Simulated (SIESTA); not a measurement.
BiO:

```
Bi O
1.0
     3.88352    0.00000    0.00000
     1.82374    3.42866    0.00000
     1.82374    1.09562    3.24889
Bi O
1 1
Direct
  0.00727 0.00727 0.00727
  0.26773 0.26773 0.26773
```

The cell comes from a database or a generator and needn't be the stable form of this composition.

Program: SIESTA 5.4.2. Alike in all runs: task single point; level PBE; no spin polarisation; cell as given; k mesh 8 × 8 × 8; smearing fermi-dirac 0.05 eV; grid cutoff 800 Ry; energy shift 0.003 Ry.

Q: Order these runs on this cell by their pressure, lowest first.
A. potentials or basis PseudoDojo 0.4 standard (PBE files), SZ (energy shift 0.003 Ry)
B. potentials or basis PseudoDojo 0.4 standard (PBE files), SZP (energy shift 0.003 Ry)
C. potentials or basis PseudoDojo 0.4 standard (PBE files), DZ (energy shift 0.003 Ry; two zetas on semicore shells)

A: C (2.1 GPa), B (5.4 GPa), A (9.2 GPa).

Caveats: the basis of atomic orbitals isn't converged, which shifts pressures, moduli and gaps; an odd number of electrons without spin polarisation forces a metal; a magnetic or distorted state may lie lower; the basis has no polarisation orbitals (some runs).

Run times: 3 timed runs behind this (PBE single point; inputs of 2 atoms) took 9.7 to 28 s of wall time each, on one thread of Arm Neoverse V1. Launch command: `siesta < BiO.fdf > BiO.out 2>&1`. The hosts were shared, so the times are rough.
